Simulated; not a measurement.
# Gradients around a point defect in CdSe with Te replacing Se

Defect: Te replacing Se, neutral cell, 48 atoms; a supercell of CdSe (wurtzite type, P6_3mc) built from an entry of the Crystallography Open Database (COD) (the entry's cell lengths or inner coordinates differ somewhat from later room-temperature determinations), with all atoms left at the host's positions.

```yaml
crystal:
  lattice:
    - [12.90000, 0.00000, 0.00000]
    - [-4.30000, 7.44782, 0.00000]
    - [0.00000, 0.00000, 14.04000]
  atoms:
    - { symbol: Cd, position: [0.11111, 0.33333, 0.00000] }
    - { symbol: Cd, position: [0.11111, 0.33333, 0.50000] }
    - { symbol: Cd, position: [0.11111, 0.83333, 0.00000] }
    - { symbol: Cd, position: [0.11111, 0.83333, 0.50000] }
    - { symbol: Cd, position: [0.44444, 0.33333, 0.00000] }
    - { symbol: Cd, position: [0.44444, 0.33333, 0.50000] }
    - { symbol: Cd, position: [0.44444, 0.83333, 0.00000] }
    - { symbol: Cd, position: [0.44444, 0.83333, 0.50000] }
    - { symbol: Cd, position: [0.77778, 0.33333, 0.00000] }
    - { symbol: Cd, position: [0.77778, 0.33333, 0.50000] }
    - { symbol: Cd, position: [0.77778, 0.83333, 0.00000] }
    - { symbol: Cd, position: [0.77778, 0.83333, 0.50000] }
    - { symbol: Cd, position: [0.22222, 0.16667, 0.25000] }
    - { symbol: Cd, position: [0.22222, 0.16667, 0.75000] }
    - { symbol: Cd, position: [0.22222, 0.66667, 0.25000] }
    - { symbol: Cd, position: [0.22222, 0.66667, 0.75000] }
    - { symbol: Cd, position: [0.55556, 0.16667, 0.25000] }
    - { symbol: Cd, position: [0.55556, 0.16667, 0.75000] }
    - { symbol: Cd, position: [0.55556, 0.66667, 0.25000] }
    - { symbol: Cd, position: [0.55556, 0.66667, 0.75000] }
    - { symbol: Cd, position: [0.88889, 0.16667, 0.25000] }
    - { symbol: Cd, position: [0.88889, 0.16667, 0.75000] }
    - { symbol: Cd, position: [0.88889, 0.66667, 0.25000] }
    - { symbol: Cd, position: [0.88889, 0.66667, 0.75000] }
    - { symbol: Te, position: [0.11111, 0.33333, 0.19250] }
    - { symbol: Se, position: [0.11111, 0.33333, 0.69250] }
    - { symbol: Se, position: [0.11111, 0.83333, 0.19250] }
    - { symbol: Se, position: [0.11111, 0.83333, 0.69250] }
    - { symbol: Se, position: [0.44444, 0.33333, 0.19250] }
    - { symbol: Se, position: [0.44444, 0.33333, 0.69250] }
    - { symbol: Se, position: [0.44444, 0.83333, 0.19250] }
    - { symbol: Se, position: [0.44444, 0.83333, 0.69250] }
    - { symbol: Se, position: [0.77778, 0.33333, 0.19250] }
    - { symbol: Se, position: [0.77778, 0.33333, 0.69250] }
    - { symbol: Se, position: [0.77778, 0.83333, 0.19250] }
    - { symbol: Se, position: [0.77778, 0.83333, 0.69250] }
    - { symbol: Se, position: [0.22222, 0.16667, 0.44250] }
    - { symbol: Se, position: [0.22222, 0.16667, 0.94250] }
    - { symbol: Se, position: [0.22222, 0.66667, 0.44250] }
    - { symbol: Se, position: [0.22222, 0.66667, 0.94250] }
    - { symbol: Se, position: [0.55556, 0.16667, 0.44250] }
    - { symbol: Se, position: [0.55556, 0.16667, 0.94250] }
    - { symbol: Se, position: [0.55556, 0.66667, 0.44250] }
    - { symbol: Se, position: [0.55556, 0.66667, 0.94250] }
    - { symbol: Se, position: [0.88889, 0.16667, 0.44250] }
    - { symbol: Se, position: [0.88889, 0.16667, 0.94250] }
    - { symbol: Se, position: [0.88889, 0.66667, 0.44250] }
    - { symbol: Se, position: [0.88889, 0.66667, 0.94250] }
```

Sites (sets of like atoms) are named by element and the number of their first atom in this list.

The defect sits at fractional position (0.1111, 0.3333, 0.1925).

Level of theory: DFT, PBE, plane waves and PAW, scalar-relativistic, 420 eV cutoff, Γ-centred 2×3×2 k-points, Fermi–Dirac smearing 0.01 eV.

V_zz is the principal component of the electric field gradient with the largest magnitude, and η = (V_xx − V_yy)/V_zz.

The last gradient column comes from a run on the pure host: its own cell of 4 atoms at the same lattice, PBE, 9×9×5 k-points, atoms as given. Small differences can come from the two k-meshes. The host run has forces up to 0.3 eV/Å, so its positions are off equilibrium and its gradients hang on them. Its pressure is 3 GPa.

(1) List the sites by distance from the defect with their parameters.

## Answers

(1) The run is not spin-polarised.

| site | atoms alike | distance (Å) | V_zz (10²¹ V/m²) | η | V_zz (η) in the pure host |
| --- | --- | --- | --- | --- | --- |
| Te | 1 | 0.00 | -1.14 | 0.28 | Se -1.62 (0.00) |
| Cd21 | 1 | 2.61 | 4.19 | 0.89 | 3.00 (0.00) |
| Cd15 | 1 | 2.61 | 4.21 | 0.87 | 3.00 (0.00) |
| Cd13 | 1 | 2.61 | 4.22 | 0.87 | 3.00 (0.00) |
| Cd1 | 1 | 2.70 | 0.29 | 0.01 | 3.00 (0.00) |
| Se45 | 1 | 4.30 | -1.76 | 0.07 | -1.62 (0.00) |
| Se28 | 1 | 8.23 | -1.51 | 0.02 | -1.62 (0.00) |
| Cd18 | 1 | 9.04 | 3.05 | 0.00 | 3.00 (0.00) |

The nearest sites are listed, then the nearest (where missing) and the farthest of each element: 8 of 42 sites, with |V_zz| up to 3.07 on the others.

Against the pure host, among the host's own atoms, the gradient tensor moves most on Cd1 at 2.70 Å, by 2.70 along its most changed direction (V_zz from 3.00 to 0.29); on Cd18, the farthest listed (9.04 Å), it moves by 0.05.

The impurity has 4 Cd at 2.61–2.70 Å.

The defect repeats with the cell of 48 atoms, so it feels its images. Se28 and Cd18 lie about as near to a second image as to the first, so V_zz and η there (zeros too) aren't those beside a lone defect. The shape of the repeated cell lowers the symmetry of the defect's site from 3m to 1, so η and the spread among like neighbours partly reflect the cell. Without spin–orbit coupling the gradients at and beside Te can be off by some per cent, at some sites by more. With a gap of 0.7 eV on this mesh, small gradients can still move by 0.1 × 10²¹ V/m² or more as the k-mesh gets denser. The neighbours have not yet relaxed around the defect (largest force 1.2 eV/Å), and relaxing can change the values around it severalfold. Where η is near 1 the sign of V_zz means little.

Hardware: 4 threads of Arm Neoverse V2 (aarch64; 8 cores open to the job, memory cap 10.0 GiB, no GPU), a shared host with a load of 0.5 a core. Wall time 5.8 min, CPU time 22 min, peak memory 5.6 GiB.
